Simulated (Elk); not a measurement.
**Bands of OsRu**

```yaml
crystal:
  lattice:
    - [2.72701, 0.00000, 0.00000]
    - [-1.36351, 2.36166, 0.00000]
    - [0.00000, 0.00000, 4.30032]
  atoms:
    - { symbol: Ru, position: [0.00000, 0.00000, 0.00000] }
    - { symbol: Os, position: [0.33333, 0.66667, 0.50000] }
```

Atoms are numbered in the order listed.

Structure from Materials Project entry mp-1220023 (possibly hypothetical), not relaxed further.

Spin–orbit coupling is left out, though it moves levels of the heavy atoms by tenths of an eV or more.

Level of theory: DFT, PBE, all-electron APW+lo, Dirac cores, scalar-relativistic bands (Elk 11.2.3 with local patches).

Sampling and basis: a Γ-centred 12×12×7 k mesh, Fermi–Dirac smearing of 0.0272 eV, R·Kmax = 8 on the mean sphere radius, lmax = 10, no spin polarisation; no run of a second program bears this one out, and levels, gaps and moments can depend on Elk's basis and start.

Points in fractions of the reciprocal vectors of this cell: Γ (0, 0, 0), M (0.5, 0, 0), K (0.333, 0.333, 0), A (0, 0, 0.5), L (0.5, 0, 0.5), H (0.333, 0.333, 0.5). The path joins them by straight lines in the order Γ–M–K–Γ–A–L–H–A–L; legs that retrace an earlier one aren't tabulated. Energies are in eV from the Fermi level.

Question: Is there a gap?

Answer: none: bands cross the Fermi level, a metal.

Question: List the levels between -14 and 8 eV at the symmetry points.

Answer: 
Γ: -9.78, -6.84, -2.87 (×2), -2.62, -2.09 (×2), -1.55 (×2), 0.60, 1.41 (×2)
M: -6.94, -6.02, -6.00, -3.33, -2.41, -2.34, -1.71, 1.33, 2.27, 2.52, 3.98, 5.93
K: -6.09, -4.96, -4.82, -4.25, -3.22, -3.11, -1.23, 1.03, 1.31, 1.69, 5.38, 6.95, 7.09
A: -8.33, -6.33, -3.24, -3.15 (×2), -3.13, -2.94 (×2), 0.40 (×2), 0.95 (×2)
L: -7.06, -6.57, -5.07, -4.76, -1.35, -1.01, 0.11, 0.14, 1.45, 2.51, 3.18, 3.23
H: -5.31, -5.25, -4.59, -4.54, -3.28, -2.93, -1.37, -1.26, 1.22, 1.55, 7.86

Cost: the Elk run behind this (2 atoms in its input) took 3.4 min on one thread of Arm Neoverse N1. Command: `OMP_NUM_THREADS=1 elk`. The host was shared with other jobs, which can slow a run.
